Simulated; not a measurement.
The cell is COD entry 1522698, as deposited and not checked against the literature; nothing was relaxed.

An input for Ti$_{3}$Hg and the output that it gave: DFT, PBE, all-electron LAPW, scalar-relativistic.

```yaml
crystal:
  lattice:
    - [4.1654, 0.0, 0.0]
    - [0.0, 4.1654, 0.0]
    - [0.0, 0.0, 4.1654]
  atoms:
    - { symbol: Ti, position: [0.0, 0.5, 0.5] }
    - { symbol: Ti, position: [0.5, 0.0, 0.5] }
    - { symbol: Ti, position: [0.5, 0.5, 0.0] }
    - { symbol: Hg, position: [0.0, 0.0, 0.0] }
kpoints:
  mp_grid: { grid: [9, 9, 9] }
  band_path:
    path:
      - [0.0, 0.0, 0.0]
      - [0.0, 0.5, 0.0]
      - [0.5, 0.5, 0.0]
      - [0.0, 0.0, 0.0]
      - [0.5, 0.5, 0.5]
      - [0.0, 0.5, 0.0]
      - [0.5, 0.5, 0.5]
      - [0.5, 0.5, 0.0]
    npoints: 8
scf:
  occupations: { method: fermi_dirac, width: 0.03 }
hamiltonian:
  xc: pbe
  pseudopotentials: { kind: all_electron, lapw: { basis_error: 0.0005 } }
output:
  forces: true
  stress: true
  eigenvalues: true
  populations: true
  dos: { projected: true, de: 0.2, e_range: [-14, 8] }
```

What the program printed:

```
Ti: projections on atomic orbitals take those of the free atom 1s2 2s2 2p6 3s2 3p6 3d2 4s2, of charge +0.00 (hamiltonian.pseudopotentials.projection_atoms)
Hg: projections on atomic orbitals take those of the free atom 1s2 2s2 2p6 3s2 3p6 3d10 4s2 4p6 4d10 4f14 5s2 5p6 5d10 6s2, of charge +0.00 (hamiltonian.pseudopotentials.projection_atoms)
LAPW: plane waves up to 7.940 Å⁻¹, error target 5.0e-4 eV per atom; small_component_spin mean_spin; Ti in spheres of 1.435 Å, 12 of its electrons in bands, Dirac shells []; Hg in spheres of 1.510 Å, 34 of its electrons in bands, Dirac shells []
Engine: dft
Pseudopotentials: kind: all_electron
Pseudopotential: Ti, LAPW, valence charge 12, Koelling and Harmon's equation, gaussian nucleus
Pseudopotential: Hg, LAPW, valence charge 34, Koelling and Harmon's equation, gaussian nucleus
Functional definition: PBE
  parameter kappa = 0.804
  parameter beta = 0.06672455060314922
  exchange = pbe_x(kappa = kappa, mu = beta*pi^2/3)
  correlation = pbe_c(beta = beta)
Crystal: 4 atoms, lattice volume = 72.272 Å³
Basis set: ecut = 240.18082149188476 eV, 619 PW (Γ), exchange–correlation at level 2
Bands: 42, of which v1, the nominal top of the filled ones, is band 35 counted from 1 (34 counted from 0)
Symmetry: 48 space group operations
Space group: Pm-3m (ITA 221), of the structure as read, at distance tolerance 4.2e-5 Å
k-points: 35 of 729
Non-local potential: Ti, projectors of the file, none
Non-local potential: Hg, projectors of the file, none
Initial density: superposition of atomic densities (chi_scale 0.1, normalization cell, long waves kept (reshape's long-wave potential 0.00 eV rms))
Initial wavefunctions: plane waves of lowest kinetic energy (no species holds an atomic orbital)
Functional: x = pbe(κ = 0.804, μ = 0.2195149727645171), c = pbe(β = 0.06672455060314922)
iter 1 solved again at ethr=3.38e-3 eV; its pass at ethr=1.00e-1 eV (dr2=2.36e0 eV) is discarded
SCF iter   1: F=—  HF=-603531.751192 eV  |F-HF|=—  |Δ(HF+E_count)|=         —  Δρ=3.49e-2  dr2=2.37e0  ethr=3.38e-3  ⟨swp⟩=2.0  Hψ=9555  notcnv=0
preconditioner: auto → Kerker (q_TF=auto, 2.714 Å⁻¹)  [metal: Δε(μ)=0.014 eV  Ē_g=4.695 eV  σ=0.030 eV  W_gap=0.11  n_scr=26 (ndim 8)  ℏωp=21.4 eV  f_vac=0.000  D(μ)=5.22/eV (n_scr^D=56)]
SCF iter   2: F=—  HF=-603530.367119 eV  |F-HF|=—  |Δ(HF+E_count)|=    1.38e0  Δρ=1.26e-2  dr2=2.48e-1  ethr=3.38e-3  ⟨swp⟩=3.0  Hψ=4896  notcnv=0
SCF iter   3: F=—  HF=-603530.137024 eV  |F-HF|=—  |Δ(HF+E_count)|=   2.30e-1  Δρ=1.20e-2  dr2=3.36e-1  ethr=3.54e-4  ⟨swp⟩=2.7  Hψ=4833  notcnv=0
SCF iter   4: F=—  HF=-603530.071559 eV  |F-HF|=—  |Δ(HF+E_count)|=         —  Δρ=7.08e-3  dr2=1.07e-1  ethr=3.54e-4  ⟨swp⟩=2.1  Hψ=4593  notcnv=0
the basis was enlarged: its passes take 971.7 KiB over the memory plan, 1 of 1 planned eigensolver slots
SCF iter   5: F=—  HF=-603530.039989 eV  |F-HF|=—  |Δ(HF+E_count)|=   3.16e-2  Δρ=2.79e-3  dr2=2.07e-2  ethr=1.54e-4  ⟨swp⟩=2.9  Hψ=4778  notcnv=0
iter 6 solved again at ethr=1.08e-6 eV; its pass at ethr=2.96e-5 eV (dr2=7.59e-4 eV) is discarded
SCF iter   6: F=—  HF=-603530.034078 eV  |F-HF|=—  |Δ(HF+E_count)|=   5.91e-3  Δρ=7.63e-4  dr2=7.56e-4  ethr=1.08e-6  ⟨swp⟩=2.0  Hψ=7713  notcnv=0
SCF iter   7: F=—  HF=-603530.033974 eV  |F-HF|=—  |Δ(HF+E_count)|=   1.04e-4  Δρ=4.27e-4  dr2=1.36e-4  ethr=1.08e-6  ⟨swp⟩=3.0  Hψ=4627  notcnv=0
SCF iter   8: F=—  HF=-603530.034017 eV  |F-HF|=—  |Δ(HF+E_count)|=   4.28e-5  Δρ=1.75e-4  dr2=5.08e-5  ethr=1.95e-7  ⟨swp⟩=2.0  Hψ=4566  notcnv=0
SCF iter   9: F=—  HF=-603530.034001 eV  |F-HF|=—  |Δ(HF+E_count)|=   1.59e-5  Δρ=3.18e-5  dr2=1.11e-6  ethr=7.26e-8  ⟨swp⟩=2.0  Hψ=4566  notcnv=0
SCF iter  10: F=-603530.034000 eV  HF=-603530.034001 eV  |F-HF|=5.68e-8  |Δ(HF+E_count)|=   4.70e-7  Δρ=1.04e-5  dr2=8.95e-8  ethr=1.58e-9  ⟨swp⟩=3.0  Hψ=4622  notcnv=0
SCF 1 converged in 10 iterations: F = -603530.034000 eV  dr2 = 8.95e-8
NSCF: frozen V_eff on 57 k-points
SCF converged after 10 iterations
Free energy (F): -603530.034000 eV
Harris-Foulkes:  -603530.034001 eV  (|F-HF|=5.68e-8)
Internal energy: -603530.016910 eV  (E = F + TS)
E sigma→0 (E₀):  -603530.025455 eV
Entropy (-TS):   -0.017090 eV (-4.273 meV/atom)
Fermi energy:    15.998929 eV
--- Per-component energies (eV) ---
  E_band       = -1835.640273
  E_kinetic    = 681101.579519
  E_xc         = -13579.654031
  E_electrostatic = -1271051.942398  (all electrons and nuclei)
  E_smearing   = -0.017090  (= −TS)
  E_closure    = 0.000000  (closes the sum)
  E_atoms      = -603509.535562  (free atoms, spherical and without spin; not in F)
  Σ components = -603530.034000   (vs F -603530.034000, Δ=0.00e0)
  Basis errors (estimates in eV, not in F): energy 8.0e-5 per atom: plane waves 5.8e-5 (3.0e-5 summed), levels above the bands 3.6e-31, relativity 4.9e-9, radial functions 2.1e-5, core shells 6.8e-7; eigenvalues (radial functions only) 7.5e-7; not estimated: angular momenta, meshes, grids; target (lapw.basis_error) 5.0e-4; muffin-tin radii Ti 1.435 Å, Hg 1.510 Å
--- Forces (eV/Å), atoms counted from 1 ---
  atom   1  Ti    -0.00000000    -0.00000000     0.00000000
  atom   2  Ti     0.00000000     0.00000000     0.00000000
  atom   3  Ti     0.00000000    -0.00000000     0.00000000
  atom   4  Hg    -0.00000000     0.00000000     0.00000000
  max |Σ_I F_I| component: 3.29e-31 eV/Å
--- Stress (GPa, compression-positive) ---
       -2.262418      -0.000000      -0.000000
       -0.000000      -2.262418       0.000000
       -0.000000       0.000000      -2.262418
  P = ⅓ Tr σ = -2.2624 GPa (-22.624 kbar)
--- Band table (eV; the first three rows and the last of 35) ---
  k-point 0: bands = ["-99.3959", "-77.4027", "-77.3975", "-77.3975", "-77.3975", "-77.3931", "-77.3931", "-77.3931", "-47.7859", "-47.7859", "-47.7859", "-40.7882", "-40.6844", "-40.6844", "-17.1930", "-17.1930", "-17.1930", "-17.0072", "-17.0072", "-17.0072", "-16.7535", "-16.7535", "-16.7535", "8.0647", "8.3276", "8.3276", "8.5846", "8.5846", "8.5846", "13.1661", "15.4098", "15.4098", "15.4098", "15.6184", "15.6184", "17.6103", "17.6103", "17.6103", "18.0311", "18.0311", "18.0311", "18.8376"]
  k-point 1: bands = ["-99.3959", "-77.4027", "-77.3975", "-77.3975", "-77.3975", "-77.3931", "-77.3931", "-77.3931", "-47.7860", "-47.7859", "-47.7859", "-40.7854", "-40.6871", "-40.6843", "-17.1866", "-17.1866", "-17.1841", "-17.0094", "-17.0094", "-17.0082", "-16.7651", "-16.7582", "-16.7582", "8.1783", "8.3463", "8.3763", "8.5907", "8.5976", "8.5976", "13.2144", "15.3527", "15.4050", "15.4050", "15.4100", "15.6899", "17.1586", "17.1586", "17.3582", "17.9955", "18.3920", "18.3920", "18.7423"]
  k-point 2: bands = ["-99.3959", "-77.4027", "-77.3975", "-77.3975", "-77.3975", "-77.3931", "-77.3931", "-77.3931", "-47.7861", "-47.7859", "-47.7859", "-40.7774", "-40.6949", "-40.6842", "-17.1686", "-17.1686", "-17.1591", "-17.0164", "-17.0164", "-17.0108", "-16.7971", "-16.7702", "-16.7702", "8.3642", "8.3936", "8.6061", "8.6312", "8.6312", "8.6550", "13.2523", "14.6534", "15.3559", "15.3559", "15.4104", "15.8985", "16.7450", "16.7450", "17.0394", "17.9064", "18.3890", "18.3890", "18.4450"]
  k-point 34: bands = ["-99.3959", "-77.4027", "-77.3975", "-77.3975", "-77.3975", "-77.3931", "-77.3931", "-77.3931", "-47.7863", "-47.7863", "-47.7863", "-40.7203", "-40.7172", "-40.7172", "-17.2186", "-17.2134", "-17.2134", "-17.2052", "-16.8818", "-16.8818", "-16.8799", "-16.7109", "-16.7109", "8.4203", "8.4206", "8.4206", "8.9253", "8.9253", "10.5856", "14.4305", "14.7605", "14.7605", "15.4082", "15.4082", "15.4889", "16.4469", "16.6088", "16.6088", "16.6814", "18.0908", "18.0908", "18.2332"]
--- Löwdin populations: 4 sites ---
  site symbol       q [e]
     0     Ti     22.0004
     1     Ti     22.0004
     2     Ti     22.0004
     3     Hg     79.0565
  spilling = 0.006455 (of n_electrons = 146.000000)
```

Run time: the run behind this (4 atoms in its input) took 32 s of wall time on one thread (processor not recorded). The program was a development build.
